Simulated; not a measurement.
## NaBH₄: ²³Na NMR of the central transition

Cell: a Materials Project structure (computed, not necessarily an observed phase), atoms as given.

Space group P-42_1c (No. 114); a = 4.3191, c = 5.7569 Å.

```csv
site,Wyckoff,site symmetry,x,y,z
Na,2a,-4..,0.5000,0.5000,0.5000
B,2b,-4..,0.5000,0.5000,0.0000
H,8e,1,0.2695,0.5190,0.8784
```

One atom of each set is listed.

Method: Kohn–Sham DFT, PBE, plane waves and PAW (field gradients read without the response of the frozen cores, which leaves them typically 4 to 6 % off), scalar-relativistic, 550 eV cutoff, Γ-centred 7×7×5 k-points, Fermi–Dirac smearing 0.02 eV.

²³Na has I = 3/2 and Q = 104.0 mb (Pyykkö 2018); at 7.05 T its Larmor frequency is ν₀ = 79.4 MHz. Only the quadrupole interaction is simulated: positions count from each site's isotropic chemical shift, and J coupling is left out, as are shift anisotropy and dipolar coupling, which fast spinning averages.

Simulated pattern of one Na site (fast magic-angle spinning, Gaussian broadening 0.03 kHz):

```
offset (kHz)  height
      -1.191       0
      -1.156       1
      -1.121       4
      -1.086       4
      -1.050       4
      -1.015       5
      -0.980       5
      -0.945       5
      -0.910       5
      -0.875       5
      -0.840       5
      -0.805       5
      -0.770       6
      -0.735      26
      -0.700      77
      -0.665      49
      -0.630      40
      -0.595      35
      -0.560      33
      -0.525      32
      -0.489      31
      -0.454      31
      -0.419      32
      -0.384      33
      -0.349      34
      -0.314      37
      -0.279      41
      -0.244      48
      -0.209      65
      -0.174     100
      -0.139      17
      -0.104       0
```

(1) Which |C_Q| and η does the pattern imply?

Answers

(1) The pattern spans 0.982 kHz before broadening and its centre of gravity is at -0.458 kHz, which fixes P_Q; the places of the horns and steps fix η. That gives P_Q = 1.21 MHz, |C_Q| = 1.21 MHz and η = 0.00. The sign of C_Q can't be read from the pattern.

An axis of threefold or higher order runs through Na, so V_zz lies along it and η is zero.

The run took 9.8 s of wall time (9.8 s of CPU time) and 0.46 GiB at its peak, on 1 thread of Intel Xeon Platinum 8375C CPU @ 2.90GHz (Ice Lake) (x86_64; 16 cores open to the job, memory cap 3.0 GiB, no GPU), a shared host with a load of 0.3 a core.
